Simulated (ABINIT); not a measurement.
# AlIr: equation of state with LDA

AlIr:

```
CELL_PARAMETERS angstrom
2.99455 0.00000 0.00000
0.00000 2.99455 0.00000
0.00000 0.00000 2.99455
ATOMIC_POSITIONS crystal
Ir 0.50000 0.50000 0.50000
Al 0.00000 0.00000 0.00000
```

The cell comes from a database or a generator and needn't be the stable form of this composition.

```yaml
Program: ABINIT 10.8.3 (patched build)
Task: equation of state
Functional: LDA
Potentials_or_basis: JTH PAW PBE v2.0
Cutoff: 517 eV
k_mesh: 9 × 9 × 9
Occupations: fermi-dirac, width 0.05 eV
Spin: no spin polarisation
Fine-grid_cutoff: 1034.03 eV
```

```json
{"Equilibrium volume": "13.17 Å³/atom", "Bulk modulus": "258 GPa", "Pressure derivative of the bulk modulus": "4.4"}
```

Energy against volume, from the lowest point:
| volume (Å³/atom) | energy (meV/atom) |
| --- | --- |
| 12.621 | 19.91 |
| 12.890 | 5.04 |
| 13.158 | 0.00 |
| 13.427 | 3.85 |
| 13.695 | 15.73 |
| 13.964 | 34.74 |
| 14.232 | 60.02 |

It took 53 s on 1 thread of Arm Neoverse V1, on a shared host, peak memory 0.12 GiB.

Caveat: pressures at fixed basis lie under the slope of the energies; the PAW data sets were made with another functional, which shifts forces and pressure a little. The run has no spin-orbit coupling, so splittings on Ir are missing.
